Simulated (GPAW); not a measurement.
The system is Pt.

```
CELL_PARAMETERS angstrom
0.00000 1.96090 1.96090
1.96090 0.00000 1.96090
1.96090 1.96090 0.00000
ATOMIC_POSITIONS crystal
Pt 0.00000 0.00000 0.00000
```

| Quantity | Value |
| --- | --- |
| Program | GPAW 26.7.0 |
| Task | relaxation of cell and atoms |
| Functional | PBEsol |
| Dispersion | D3(BJ) |
| Potentials or basis | PAW data sets generated in the run's folder for this functional |
| Cutoff | 600 eV |
| Basis | pw |
| k mesh | 12 × 12 × 12 |
| Occupations | fermi-dirac, width 0.05 eV |
| Spin | no spin polarisation |

At the start: pressure -9.0 GPa; volume 15.08 Å³/atom.

Where does the relaxation end?

Over 3 steps the energy falls by 13.5 meV/atom and the volume is 14.62 Å³/atom (-3.1 %); space group Fm-3m (No. 225, to 0.05 Å).

The path:
| step | energy change (eV) | largest force (eV/Å) | pressure (GPa) | volume (Å³) |
| --- | --- | --- | --- | --- |
| 1 | 0.0000 | 0.0000 | -8.95 | 15.08 |
| 2 | -0.0132 | 0.0000 | 1.52 | 14.54 |
| 3 | -0.0135 | 0.0000 | -0.08 | 14.62 |

Final structure:
```
Pt
1.0
     0.00000    1.94072    1.94072
     1.94072    0.00000    1.94072
     1.94072    1.94072    0.00000
Pt
1
Direct
  0.00000 0.00000 0.00000
```

Caveat: the real-space grid changes only in steps as the cell moves; pairwise dispersion overbinds metals, which lowers pressure and volume.

The PBEsol+D3(BJ) cell relaxation behind this took 27 s of wall time on one thread of Arm Neoverse V2. The host was shared with other jobs, which can slow a run.
